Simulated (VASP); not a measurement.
# CaCN2 under changes of volume

One of the cells (14.816 Å³/atom); the others are scaled copies at fixed shape and fractional positions:

```xyz
4
Lattice="1.9198 1.1084 4.6416 -1.9198 1.1084 4.6416 0.0000 -2.2168 4.6416" Properties=species:S:1:pos:R:3 pbc="T T T"
Ca    0.0000    0.0000    0.0000
N     0.0000    0.0000    5.1522
N     0.0000    0.0000    8.7727
C     0.0000    0.0000    6.9624
```

* Program: VASP 6.6.1
* Functional: PBE
* Potentials or basis: VASP PAW PBE potentials, release 64 (Ca_sv, N, C)
* Cutoff: 520 eV
* k mesh: 8 × 8 × 8
* Occupations: fermi-dirac, width 0.05 eV
* Spin: no spin polarisation

| volume (Å³/atom) | energy over the lowest point (meV/atom) | pressure (GPa) | largest force (eV/Å) |
| --- | --- | --- | --- |
| 13.654 | ? | ? | ? |
| 13.944 | 0.00 | -0.1 | 9.608 |
| 14.235 | 1.53 | -1.8 | 9.376 |
| 14.816 | 13.42 | -4.8 | 8.935 |
| 15.107 | 23.20 | -6.1 | 8.725 |
| 15.397 | 35.19 | -7.3 | 8.522 |

Q: What does the run at 13.654 Å³/atom give?

A: Energy over the lowest point 1.83 meV/atom; pressure 1.9 GPa; largest force 9.848 eV/Å.

Worked out: A Birch-Murnaghan fit of order 3 (a polynomial in V^(-2/3)) to the other rows has its minimum at 13.95 Å³/atom with B0 = V·E''(V) = 89 GPa and B' = 4.0 at fixed shape and positions, which overstates the stiffness. It gives 1.84 meV/atom at 13.654 Å³/atom, against the run's 1.83, and -dE/dV = 2.0 GPa, against 1.9.

Energies are extrapolated to zero smearing.

Caveats: forces of over 1 eV/Å show positions far from the minimum, so gaps and moduli don't describe the material at rest.

Run times: 6 timed runs behind this (PBE equation of state; inputs of 4 atoms) took 2.4 to 3.5 min of wall time each (median 3.1 min), on one MPI rank of Intel Xeon Platinum 8488C (Sapphire Rapids). Launch command: `mpirun -np 1 vasp_std > vasp.out`. The hosts were shared with other jobs.
